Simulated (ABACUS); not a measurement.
# NiPt: equation of state with TPSS

The system is NiPt.

```
CELL_PARAMETERS angstrom
2.70994 0.00000 0.00000
0.00000 2.70994 0.00000
0.00000 0.00000 3.57832
ATOMIC_POSITIONS crystal
Pt 0.00000 0.00000 0.00000
Ni 0.50000 0.50000 0.50000
```

The cell comes from a database or a generator and needn't be the stable form of this composition.

```yaml
Program: ABACUS 3.10.1
Task: equation of state
Functional: TPSS
Potentials_or_basis: SG15 ONCV 1.2 PBE
Cutoff: 1333 eV
Density_cutoff: 5333 eV
Basis: plane waves
k_mesh: 7 × 7 × 6
Occupations: fermi-dirac, width 0.05 eV
Spin: collinear spin, ferromagnetic start
Starting_moments: "[0.0, 1.0] μB"
Radial_cutoff_of_the_potentials_pseudo_rcut: 7 bohr
SCF_threshold_on_the_density: 1e-08
Max_SCF_steps: 100
Eigensolver: dav
Mixing: broyden
Mixing_share: 0.4
Symmetry_key: 1
```

- Equilibrium volume: 13.16 Å³/atom (rough: see the caveat)
- Bulk modulus at fixed shape and positions: 256 GPa (rough)

Energy against volume, from the lowest point:
| volume (Å³/atom) | energy (meV/atom) |
| --- | --- |
| 12.351 | 46.34 |
| 12.876 | 1.76 |
| 13.402 | 0.00 |
| 13.928 | 25.53 |

All runs of the series together: 4.9 min on 4 threads of Intel(R) Xeon(R) 6975P-C (Granite Rapids), with other jobs on the host.

Caveat: the fit is doubtful: noisy points or a state that changes with volume; the cell was scaled at fixed shape and fractional positions, which overstates the stiffness of a crystal with free parameters, most of all of layers and chains; the potentials were made for another functional, which shifts forces and pressure. Spin-orbit coupling is left out, which matters for the levels of Pt.
